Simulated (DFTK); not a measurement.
SbAs under changes of volume

One of the cells (26.599 Å³/atom); the others are scaled copies at fixed shape and fractional positions:

```xyz
2
Lattice="2.0327 1.1736 3.7166 -2.0327 1.1736 3.7166 0.0000 -2.3472 3.7166" Properties=species:S:1:pos:R:3 pbc="T T T"
Sb    0.0000    0.0000    8.5954
As    0.0000    0.0000    2.5544
```

The cell is a database's computed one.

| Item | Value |
| --- | --- |
| Program | DFTK 0.8.2 |
| Functional | PBEsol |
| Potentials or basis | dojo.nc.sr.pbesol.v0_4_1.standard.upf (PBEsol) |
| Cutoff | 1143 eV |
| k mesh | 5 × 5 × 5 |
| Occupations | fermi-dirac, width 0.05 eV |
| Spin | no spin polarisation |

| volume (Å³/atom) | energy over the lowest point (meV/atom) | pressure (GPa) | largest force (eV/Å) |
| --- | --- | --- | --- |
| 25.003 | ? | ? | ? |
| 25.535 | 0.00 | 0.7 | 0.246 |
| 26.067 | 0.10 | -0.7 | 0.117 |
| 26.599 | 4.58 | -2.0 | 0.003 |
| 27.131 | 12.98 | -3.1 | 0.114 |
| 27.663 | 24.88 | -4.1 | 0.218 |
| 28.194 | 39.91 | -5.0 | 0.316 |

Question: What does the run at 25.003 Å³/atom give?

Answer: Energy over the lowest point 4.80 meV/atom; pressure 2.2 GPa; largest force 0.385 eV/Å.

Worked out: A Birch-Murnaghan fit of order 3 (a polynomial in V^(-2/3)) to the other rows has its minimum at 25.79 Å³/atom with B0 = V·E''(V) = 68 GPa and B' = 4.3 at fixed shape and positions, which overstates the stiffness. It gives 4.78 meV/atom at 25.003 Å³/atom, against the run's 4.80, and -dE/dV = 2.2 GPa, against 2.2.

Energies are extrapolated to zero smearing.

Caveats: all runs use coarse meshes.

Run times: 7 timed runs behind this (PBEsol single point; inputs of 2 atoms) took 75 s to 1.7 min of wall time each (median 99 s), on one thread of Intel Xeon 6975P-C (Granite Rapids). Launch command: `julia --threads=1 run.jl`. The hosts were shared with other jobs, which can slow a run.
